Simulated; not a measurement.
Turned bonded groups in KHO

Level of theory: DFT PBE+D3(BJ), scalar-relativistic, plane waves, PAW.

Settings: cutoff 420 eV, Γ-centred mesh 4×6×4 on the computed 12-atom cell, Gaussian smearing of 0.02 eV; no spin polarisation for the host; each changed cell takes a mesh and smearing chosen by its own gap and starts from the host's moments or customary ones, or runs without spin. Cells and atoms are relaxed to the nearest stationary point that keeps the symmetry of their start (forces under 0.02 to 0.04 eV/Å, stress under 0.1 to 0.2 GPa); energies are at zero smearing, without zero-point or thermal terms.

First relaxed cell:

```xyz
12
Lattice="5.6250 0.0000 0.0561 0.0000 3.9463 0.0000 -2.9945 0.0000 7.3042" Properties=species:S:1:pos:R:3 pbc="T T T"
K     1.3772    2.9536    0.5159
K     2.7505    0.9804    3.1922
K     1.2532    0.9927    6.8444
K    -0.1201    2.9659    4.1681
H     4.5564    3.5140    1.7620
H    -0.4287    1.5408    1.9462
H    -1.9260    0.4324    5.5983
H     3.0591    2.4055    5.4141
O     3.8441    2.8721    1.5349
O     0.2836    0.8989    2.1733
O    -1.2137    1.0742    5.8254
O     2.3469    3.0474    5.1871
```

After turning one or more bonded groups (molecular ions or hydroxyls) at random and relaxing again (A):

```
CELL_PARAMETERS angstrom
5.44150 -0.01936 0.59741
-0.01329 4.02296 -0.04110
-2.19637 -0.06573 7.45389
ATOMIC_POSITIONS crystal
K 0.33224 0.77940 0.07694
K 0.69332 0.25471 0.42110
K 0.79366 0.22049 0.93158
K 0.21594 0.81676 0.56834
H 0.95315 0.62603 0.23350
H 0.07745 0.13911 0.26671
H 0.15455 0.38118 0.78074
H 0.64612 0.65292 0.71980
O 0.82335 0.78530 0.18705
O 0.20540 0.30498 0.31512
O 0.31953 0.30237 0.82855
O 0.78529 0.73674 0.67058
```

Give the energy and gap of these cells against the first.

| cell | ΔE (meV/atom) | space group | gap on mesh (eV) |
| --- | --- | --- | --- |
| first | 0.0 | P2_1/c | 3.93 |
| A | 27.5 | P1 | 3.78 |

Cost: 3 runs of about 5.7 core-minutes in all, on Intel Xeon Platinum 8488C (Sapphire Rapids) (shared hosts).